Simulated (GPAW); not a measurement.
# BN (P6_3/mmc) in GPAW: single point with PBE

Aim: the single point of BN with PBE.

All numbers are computed with GPAW 26.7.0; they aren't measurements. Logs are shortened: lines on timing, memory, paths and dates and some standing lists are left out, and cuts for length are marked. The log counts tension as positive stress, the text compression.

### 1 The structure

Symmetry: P6_3/mmc, No. 194, hexagonal system. Conventional cell: a = 2.498 Å, b = 2.498 Å, c = 6.636 Å, α = 90.00°, β = 90.00°, γ = 120.00°. N (site symmetry -6m2) is surrounded by 3 B at 1.44 Å. B (site symmetry -6m2) has 3 N at 1.44 Å as nearest neighbours.

### 2 Single point, PBE

File run.py:

```python
from ase.dft.bandgap import bandgap
from ase.io import read, write
from ase.units import GPa
from gpaw import GPAW, PW

atoms = read('BN.cif')

calc = GPAW(mode=PW(400),
            xc='PBE',
            kpts={'size': (9, 9, 3), 'gamma': True},
            occupations={'name': 'fermi-dirac', 'width': 0.05},
            nbands=18,
            convergence={'density': 1e-05, 'energy': 1e-05},
            maxiter=100,
            txt='gpaw.txt')
atoms.calc = calc
energy = atoms.get_potential_energy()
forces = atoms.get_forces()
stress = atoms.get_stress()
calc.write('gs.gpw')
write('result.traj', atoms)
print(f'Energy: {energy:.6f} eV')
print('Forces (eV/A):')
print(forces.round(4))
print('Stress (GPa):', (stress / GPa).round(3))
print('Fermi level:', round(calc.get_fermi_level(), 4), 'eV')
print(f'Gap: {bandgap(calc)[0]:.4f} eV, direct: {bandgap(calc, direct=True)[0]:.4f} eV')
```

File BN.cif:

```cif
data_BN
_cell_length_a 2.49824000
_cell_length_b 2.49824000
_cell_length_c 6.63570000
_cell_angle_alpha 90.00000000
_cell_angle_beta 90.00000000
_cell_angle_gamma 120.00000000
_space_group_name_H-M_alt 'P1'
_space_group_name_Hall 'P 1'
_space_group_IT_number 1
loop_
_space_group_symop_operation_xyz
'x,y,z'
loop_
_atom_site_label
_atom_site_type_symbol
_atom_site_symmetry_multiplicity
_atom_site_Wyckoff_symbol
_atom_site_fract_x
_atom_site_fract_y
_atom_site_fract_z
_atom_site_occupancy
N1 N 1 a 0.6666666667 0.3333333333 0.2500000000 1
N2 N 1 a 0.3333333333 0.6666666667 0.7500000000 1
B1 B 1 a 0.6666666667 0.3333333333 0.7500000000 1
B2 B 1 a 0.3333333333 0.6666666667 0.2500000000 1
```

Potentials or basis: GPAW PAW data sets (gpaw-data 1.2.1), pw.

Started as:

```console
> OMP_NUM_THREADS=1 python run.py
```

gpaw.txt:

```text
__  _  _
 | _ |_)|_||  |
 |__||  | ||/\| - 26.7.0

Input parameters:
  mode=PW(ecut=400.0),
  convergence={'density': 1e-05, 'energy': 1e-05},
  kpts=MonkhorstPack(size=(9, 9, 3), gamma=True),
  maxiter=100,
  nbands=18,
  occupations=Occupations(name='fermi-dirac', width=0.05),
  xc=XC(name='PBE')

Diagonalizing LCAO Hamiltonian
Converting LCAO to pw mode

        N B

        B N

Atoms  # Å, Bohr magnetons
|   | symbol |         x |        y |        z |    initial magnetic moments |
|---|--------|-----------|----------|----------|-----------------------------|
| 0 |      N |  1.249120 | 0.721180 | 1.658925 | ( 0.0000,  0.0000,  0.0000) |
| 1 |      N | -0.000000 | 1.442360 | 4.976775 | ( 0.0000,  0.0000,  0.0000) |
| 2 |      B |  1.249120 | 0.721180 | 4.976775 | ( 0.0000,  0.0000,  0.0000) |
| 3 |      B | -0.000000 | 1.442360 | 1.658925 | ( 0.0000,  0.0000,  0.0000) |

Unit cell  # Å
| periodic |         x |        y |        z |  lengths |     angles |
|----------|-----------|----------|----------|----------|------------|
|      yes |  2.498240 | 0.000000 | 0.000000 | 2.498240 |  90.000000 |
|      yes | -1.249120 | 2.163539 | 0.000000 | 2.498240 |  90.000000 |
|      yes |  0.000000 | 0.000000 | 6.635700 | 6.635700 | 120.000000 |

Number of symmetries: 12
Symmetry operations  # r_c * U_cc + t_c -> r_c
|    | kind |            matrix            |
|----|------|------------------------------|
|  0 |  σ   |  1, 1, 0,  0,-1, 0,  0, 0, 1 |
|  1 |  S6  |  1, 1, 0, -1, 0, 0,  0, 0,-1 |
|  2 |  E   |  1, 0, 0,  0, 1, 0,  0, 0, 1 |
|  3 |  C2  |  1, 0, 0, -1,-1, 0,  0, 0,-1 |
|  4 |  C2  |  0, 1, 0,  1, 0, 0,  0, 0,-1 |
|  5 |  C3  |  0, 1, 0, -1,-1, 0,  0, 0, 1 |
|  6 |  S6  |  0,-1, 0,  1, 1, 0,  0, 0,-1 |
|  7 |  σ   |  0,-1, 0, -1, 0, 0,  0, 0, 1 |
|  8 |  σ   | -1, 0, 0,  1, 1, 0,  0, 0, 1 |
|  9 |  i   | -1, 0, 0,  0,-1, 0,  0, 0,-1 |
| 10 |  C3  | -1,-1, 0,  1, 0, 0,  0, 0, 1 |
| 11 |  C2  | -1,-1, 0,  0, 1, 0,  0, 0,-1 |

BZ-sampling:
  Number of BZ points: 243
  Number of IBZ points: 31

  Monkhorst-Pack size: [9, 9, 3]
  Monkhorst-Pack shift: [0, 0, 0]

K-points  # in reciprocal-cell coordinates
|     |                                coordinates |     weight |
|-----|--------------------------------------------|------------|
|   0 | (  0.00000000,   0.00000000,   0.00000000) | 0.00411523 |
|   1 | (  0.00000000,   0.00000000,   0.33333333) | 0.00823045 |
|   2 | (  0.11111111,   0.00000000,  -0.33333333) | 0.02469136 |
|   3 | (  0.11111111,   0.00000000,   0.00000000) | 0.02469136 |
|   4 | (  0.11111111,   0.00000000,   0.33333333) | 0.02469136 |
|   5 | (  0.22222222,  -0.11111111,   0.00000000) | 0.02469136 |
|   6 | (  0.22222222,  -0.11111111,   0.33333333) | 0.04938272 |
|   7 | (  0.22222222,   0.00000000,  -0.33333333) | 0.02469136 |
|   8 | (  0.22222222,   0.00000000,   0.00000000) | 0.02469136 |
|   9 | (  0.22222222,   0.00000000,   0.33333333) | 0.02469136 |
| ... |                                            |            |
|  30 | (  0.44444444,   0.44444444,   0.33333333) | 0.04938272 |

Plane wave coefficients: 660
Cutoff: 400.0 eV

Spin-components: 1 (collinear spins)
Bands:           18
Projectors:      20
Spin-degeneracy: 2
Datatype:        complex128

Parallelization:
  kpt:    1
  domain: 1
  band:   1

Density:
  Valence electrons: 16.0
  Components: 1
  Grid points: [12 12 32]
  Charge: 0.0  # |e|

Potential:
  Grid points: [12 12 32]

species:
  N:
    name:    Nitrogen
    Z:       7.0
    valence: 5
    core:    2
    charge:  0.0  # [|e|]
    compensation charges:
      type: gauss
      rc: 0.18  # [Å]
      lmax: 2
    cutoffs:
      filter: 1.11  # [Å]
      core: 0.96  # [Å]
    projectors
    | kind |    occ | energy [eV] | rcut [Å] |
    |------|--------|-------------|----------|
    |   2s |  2.000 |     -18.583 |    0.603 |
    |   2p |  3.000 |      -7.089 |    0.529 |
    |    s |        |       8.629 |    0.603 |
    |    p |        |      20.123 |    0.529 |
    |    d |        |       0.000 |    0.577 |

    Using partial waves for N as LCAO basis

  B:
    name:    Boron
    Z:       5.0
    valence: 3
    core:    2
    charge:  0.0  # [|e|]
    compensation charges:
      type: gauss
      rc: 0.20  # [Å]
      lmax: 2
    cutoffs:
      filter: 1.14  # [Å]
      core: 1.38  # [Å]
    projectors
    | kind |    occ | energy [eV] | rcut [Å] |
    |------|--------|-------------|----------|
    |   2s |  2.000 |      -9.443 |    0.635 |
    |   2p |  1.000 |      -3.606 |    0.635 |
    |    s |        |      17.768 |    0.635 |
    |    p |        |      23.605 |    0.635 |
    |    d |        |       0.000 |    0.635 |

    Using partial waves for B as LCAO basis

Reference energy: -4302.422143  # eV

eigensolver:
  PPCG
  Converge bands: occupied
  niter=2

density mixing:
  MSR1-Mixer
  Pratt-step length: 0.05
  Maximum mixing coefficient: 0.75
  Old densities: 10
  SVD Regularization: 0.005
  Good broyden scale: 1.0
  Trust region scale: 1.0
  Backstep threshold: 4.0
  History deletion threshold: 6.0
  Fourier metric: weight=20.0, sigma=0.015

occupation numbers:
  Fermi-Dirac:
    width: 0.0500  # eV

poisson solver:
  ecut: 3200.0  # eV

xc functional:
  name: PBE with 2 nearest neighbor stencil

convergence criteria:
- Maximum integral of absolute [dens]ity change: 1e-05 electrons / valence electron
- Maximum [total energy] change in last 3 cyles: 1e-05 eV / valence electron
- Maximum integral of absolute [eigenst]ate change: 4e-08 eV^2 / valence electron
maximum number of iterations: 100

SCF iterations
|iter     | |      energy | eigst |  dens |
|---------|-|-------------|-------|-------|
|iter:   1| |  -33.529186 | +0.44 |       |
|iter:   2| |  -33.109596 | -1.50 | -0.69 |
|iter:   3| |  -31.264100 | -0.94 | -0.73 |
|iter:   4| |  -31.225320 | -2.42 | -1.36 |
|iter:   5| |  -31.222737 | -3.19 | -1.74 |
|iter:   6| |  -31.222919 | -4.61 | -2.36 |
|iter:   7| |  -31.222924 | -6.44 | -3.42 |
|iter:   8| |  -31.222925c| -7.58c| -3.87 |
|iter:   9| |  -31.222925c| -7.76c| -4.60 |
|iter:  10| |  -31.222925c| -8.77c| -5.41c|

Converged in 10 steps
Energy contributions relative to reference atoms: (reference = -4302.422143)

Energy contributions:
  Kinetic:          18.910163
  Coulomb:         -16.036417
  Zero:             -0.138008
  External:          0.000000
  Xc:              -33.958663
  Entropy:          -0.000000
  Spinorbit:         0.000000
  ----------------------------
  Free energy:     -31.222925
  Extrapolated:    -31.222925

dipole moment: (0.000000, 0.000000, 0.000001)  # |e|*Ang

Fermi level: 5.192
Eigenvalues  # (at kpt = [0.000, 0.000, 0.000])
| band index |      eig [eV] | occ [0-2] |
|------------|---------------|-----------|
|          0 |       -13.998 |     2.000 |
|          1 |       -13.714 |     2.000 |
|          2 |        -2.141 |     2.000 |
|          3 |         0.048 |     2.000 |
|          4 |         2.946 |     2.000 |
|          5 |         2.947 |     2.000 |
[... 8 lines left out ...]
|         14 |        16.201 |     0.000 |
|         15 |        17.472 |     0.000 |
|        ... |               |           |
|         17 |        20.852 |     0.000 |

Gap: 4.352 eV
Transition (v -> c):
  (s=0, k=17, n=7, [0.33, 0.33, 0.33]) -> (s=0, k=29, n=8, [0.44, 0.44, 0.00])
Direct/indirect transitions are different
Direct gap: 4.607 eV
Transition at: (s=0, k=29, n=7, [0.44, 0.44, 0.00])

Forces  # eV/Ang
|        x |        y |        z |
|----------|----------|----------|
| -0.00000 |  0.00000 | -0.00008 |  # N    0
|  0.00000 | -0.00000 |  0.00008 |  # N    1
|  0.00000 | -0.00000 |  0.00001 |  # B    2
|  0.00000 |  0.00000 | -0.00001 |  # B    3

Stress tensor  # eV/Ang^3
|         x |         y |        z |
|-----------|-----------|----------|
|  0.261324 | -0.000000 | 0.000000 |
| -0.000000 |  0.261324 | 0.000000 |
|  0.000000 | -0.000000 | 0.310166 |

# Writing to gs.gpw (mode='')
```

Wall time 8 s (1 thread of Arm Neoverse V1, shared host); peak memory 0.13 GiB.

These settings aren't checked as converged: the numbers below hold their error.

Results:

```yaml
Free_energy: -31.2229 eV
Pressure: -44.5 GPa
Band_gap_on_the_k_mesh: 4.35 eV, indirect (least direct gap 4.61 eV)
```

Caveat: the cutoff is short for stress and forces, so pressures can be off by a GPa or more; the pressure on the cell as given is tens of GPa; an odd mesh through Γ misses points on the zone boundary, where band edges often lie; this functional lacks dispersion, which binds the layers, so the pressure and a relaxed spacing across them are unreliable.
